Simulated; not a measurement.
An input for LuVO4

```yaml
crystal:
  lattice:
    - [-3.51835, 3.51835, 3.1359]
    - [3.51835, -3.51835, 3.1359]
    - [3.51835, 3.51835, -3.1359]
  atoms:
    - { symbol: Lu, position: [0.75, 0.25, 0.5] }
    - { symbol: Lu, position: [0.0, 0.0, 0.0] }
    - { symbol: V, position: [0.5, 0.5, 0.0] }
    - { symbol: V, position: [0.25, 0.75, 0.5] }
    - { symbol: O, position: [0.5153, 0.3301, 0.1852] }
    - { symbol: O, position: [0.0801, 0.3949, 0.3148] }
    - { symbol: O, position: [0.1449, 0.3301, 0.8148] }
    - { symbol: O, position: [0.0801, 0.7653, 0.6852] }
    - { symbol: O, position: [0.2347, 0.9199, 0.3148] }
    - { symbol: O, position: [0.6699, 0.4847, 0.8148] }
    - { symbol: O, position: [0.6051, 0.9199, 0.6852] }
    - { symbol: O, position: [0.6699, 0.8551, 0.1852] }
kpoints:
  mp_grid: { grid: [5, 5, 5], kspacing: 0.3 }
scf:
  occupations: { method: fermi_dirac, width: 0.02 }
  max_iter: 100
hamiltonian:
  xc: pbe
  pseudopotentials: { kind: paw }
output:
  forces: true
  stress: true
  populations: true
  efg:
    quadrupole_moments_barn: { Lu: 3.49, V: -0.052, O: -0.02558 }
    contact_densities: true
```

```sh
dft run input.yaml --threads 1 --pin off --max-ram 2560MiB --backend cpu --events-out ev --progress --plain --runs-dir out
```

Q: What happens when this input is run?

A: The input was rejected before any iteration. The input holds both a mesh and a spacing. The program says:

```
Error: invalid value for `kpoints.mp_grid.kspacing`: mutually exclusive with `grid` — set one or the other
```

Against a sound input the change was `kpoints.mp_grid.kspacing`: not typed → 0.3; `scf.max_iter`: not typed → 100.

With the sound settings the run converges and gives V_zz (10²¹ V/m²) Lu 12.59 (η 0.00), V -3.14 (η 0.00), O -2.03 (η 0.69). The calculated pressure of 6 GPa (PBE) comes largely from the unrelaxed atoms: it is 1.7 GPa once they are relaxed in the same cell. The largest force is 1.6 eV/Å, so the atoms aren't at the calculated equilibrium and relaxing them would move these values. Without spin–orbit coupling the gradients at and beside Lu can be off by some per cent, at some sites by more.
